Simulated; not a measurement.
Write the native input for the program that does the following.

| Quantity | Value |
| --- | --- |
| Task | band structure |
| Functional | r2SCAN |
| Potentials or basis | built-in PAW |
| Cutoff | 500 eV (not typed: the program's choice for these potentials) |
| k mesh | 10 × 10 × 8 |
| Occupations | fermi-dirac, width 0.05 eV |
| Spin | no spin polarisation |
| Path | [["G", "M", "K", "G", "A", "L", "H", "A"], ["L", "M"], ["K", "H"]] |
| Points for each segment of the path | 14 |

Crystal: NbB2.

```
CELL_PARAMETERS angstrom
3.08600 0.00000 0.00000
-1.54300 2.67255 0.00000
0.00000 0.00000 3.30600
ATOMIC_POSITIONS crystal
Nb 0.00000 0.00000 0.00000
B 0.66667 0.33333 0.50000
B 0.33333 0.66667 0.50000
```

These files were run (other wordings do the same):

input.yaml

```yaml
crystal:
  lattice:
    - [3.086, 0.0, 0.0]
    - [-1.543, 2.6725543961, 0.0]
    - [0.0, 0.0, 3.306]
  atoms:
    - { symbol: Nb, position: [0.0, 0.0, 0.0] }
    - { symbol: B, position: [0.6666666667, 0.3333333333, 0.5] }
    - { symbol: B, position: [0.3333333333, 0.6666666667, 0.5] }
hamiltonian:
  xc: r2scan
  pseudopotentials: { kind: paw }
kpoints:
  mp_grid: { grid: [10, 10, 8] }
  band_path:
    path:
      - [[0.0, 0.0, 0.0], [0.5, 0.0, 0.0], [0.3333333333, 0.3333333333, 0.0], [0.0, 0.0, 0.0], [0.0, 0.0, 0.5], [0.5, 0.0, 0.5], [0.3333333333, 0.3333333333, 0.5], [0.0, 0.0, 0.5]]
      - [[0.5, 0.0, 0.5], [0.5, 0.0, 0.0]]
      - [[0.3333333333, 0.3333333333, 0.0], [0.3333333333, 0.3333333333, 0.5]]
    npoints: 14
scf:
  occupations: { method: fermi_dirac, width: 0.05 }
  n_extra_bands: 7
output:
  forces: true
  stress: true
  eigenvalues: true
  fatbands: false
  write_density: true
  write_potential: true
  elf: true
  volumetric_format: npy
```

Potentials or basis: built-in PAW.

Launch:

```bash
$ dft run input.yaml --threads 2 --pin off --max-ram 5632MiB --backend cpu --events-out ev --progress --plain --runs-dir out
```

It gave:

```json
{
  "Pressure": "4.8 GPa",
  "Band gap on the k mesh": "none (metal or under the smearing width)"
}
```

Caveat: the PAW data sets come from PBE, with cores solved anew for the run's functional, which leaves a small shift of forces and pressure.

Run time: 3.4 s on 2 threads of Arm Neoverse V2 (shared host), peak memory 0.39 GiB.
